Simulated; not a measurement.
## TiSi: moving Ti off its site

TiSi, Amm2, a = 3.799 Å, b = 3.613 Å, c = 4.279 Å (as given, not relaxed at this level: -4.4 GPa, forces to 0.04 eV/Å). The structure is a Materials Project entry; whether it is the stable form wasn't checked. The program: PBEsol, PAW, 420 eV, Γ-centred 12×18×18 mesh on 2 atoms, Gaussian smearing 0.15 eV; no spin polarisation.

```yaml
crystal:
  lattice:
    - [3.79895, 0.00000, 0.00000]
    - [0.00000, 1.80670, 2.13948]
    - [0.00000, -1.80670, 2.13948]
  atoms:
    - { symbol: Ti, position: [0.00000, 0.04484, 0.04484] }
    - { symbol: Si, position: [0.50000, 0.55666, 0.55666] }
```

Atom 1 (Ti) moves by x along the unit vector (0.707, -0.707, 0.000), with its periodic images; all else is held. y is the free energy of the cell over the start, F the force along the path summed over the moved atoms. Symmetry makes y even in x.

| x (Å) | y (meV) | F (eV/Å) |
| --- | --- | --- |
| -0.5000 | ? | ? |
| -0.2500 | 233.9 | 2.00 |
| 0.0000 | 0.0 | 0.00 |
| 0.1250 | 55.5 | -0.90 |
| 0.3125 | 379.5 | -2.68 |
| 0.3750 | 571.8 | -3.50 |
| 0.4375 | 820.0 | -4.48 |

Problem. Fit y = c2 x² + c4 x⁴ to the energies of the other rows, give the force constant, and predict energy and force of the missing row.

Solution. Least squares on the rows shown. y = 3473.5 x² + 4230.7 x⁴. The force constant is 2 c2 = 6.95 eV/Å², for the cell as given, at -4.4 GPa (for all images moving together, not for a lone atom). The force −dy/dx at the missing row is 5.59 eV/Å (computed 5.65). At x = -0.5000 the fit asked for gives 1132.8 meV. The run gave 1135.3 meV, so the fit is 2.5 meV too low, a small miss on the scale of the series.

Timing: 7 of the runs behind this (PBEsol single point; inputs of 2 atoms) took 26 to 64 s of wall time each (median 64 s), on one thread of AMD EPYC 7R43 (Zen 3). Launch command: `dft run input.yaml --threads 1 --pin off --max-ram 2560MiB --backend cpu --events-out ev --progress --plain --runs-dir out`. The hosts were shared, and the program was a development build.
